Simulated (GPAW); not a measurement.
Runs of GPAW 26.7.0 on As2Ru (Anduoite). Symmetry: Pnnm, No. 58, orthorhombic system. The conventional cell has a = 5.428 Å, b = 6.183 Å, c = 2.969 Å, α = 90.00°, β = 90.00°, γ = 90.00°. Ru (site symmetry 2/m) has 6 As at 2.45 to 2.47 Å as nearest neighbours. As (site symmetry m) is surrounded by 3 Ru at 2.45 to 2.47 Å and 1 As at 2.48 Å. 

```tsv
task	level	potentials or basis	k mesh	cutoff (eV)	smearing	maxiter	band path	band points	convergence	response ecut	mesh quality	gap on the mesh (eV)	pressure (GPa)	largest force (eV/Å)
band structure	r2SCAN	GPAW PAW data sets (gpaw-data 1.2.1), pw	4 × 3 × 6	600	fermi-dirac 0.05 eV	150	GXSYGZURTZ,YT,UX,SR	80	-	-	not flagged	-	(c)	(b)
single point	LDA	the program's PAW data sets (release 1.2.1) made for this functional, pw	4 × 4 × 7	450	fermi-dirac 0.05 eV	120	-	-	default	-	not flagged	0.45	-4.4	0.24
dielectric tensor	LDA	the program's PAW data sets (release 1.2.1) made for this functional, pw	4 × 4 × 7	450	fermi-dirac 0.001 eV	150	-	-	-	80 eV	not flagged	0.45	-	-
band structure	LDA	the program's PAW data sets (release 1.2.1) made for this functional, pw	4 × 3 × 6	600	fermi-dirac 0.05 eV	150	GXSYGZURTZ,YT,UX,SR	80	-	-	not flagged	(a)	-3.7	0.24
one-shot levels of the hybrid HSE06	LDA	the program's PAW data sets (release 1.2.1) made for this functional, pw	2 × 2 × 4	500	fermi-dirac 0.05 eV	150	-	-	-	-	coarse	0.44	-4.0	0.31
```

Alike in all rows: no spin polarisation; cell as given.

Estimate the missing entries.

(a) 0.67; (b) 0.02; (c) 2.6.

Caveats: some runs use coarse meshes; the cutoff is short for stress and forces, so pressures can be off by a GPa or more (some runs); an odd mesh through Γ misses points on the zone boundary, where band edges often lie (some runs); the PAW data sets were made with another functional, which shifts forces and pressure a little (some runs); the long-wavelength limit can be off by several per cent where d states take part (some runs); the gap is small at this level, which inflates the dielectric constant (some runs); the mesh misses the band edges, which the band path finds closer together (some runs); energy and the plain gap are those of the semilocal run (some runs).

A k mesh can miss the band edges, and the runs leave out spin-orbit coupling on As, Ru.

Not every run made on this cell is shown here.

Run times: 5 timed runs behind this (inputs of 6 atoms) took 64 s to 18 min of wall time each (median 8.2 min), on one thread of Arm Neoverse V1 or Arm Neoverse V2. For example: LDA single point, 64 s; LDA band structure, 3.2 min; r2SCAN band structure, 8.2 min. The times give a sense of scale, and aren't a controlled comparison. The hosts were shared with other jobs.
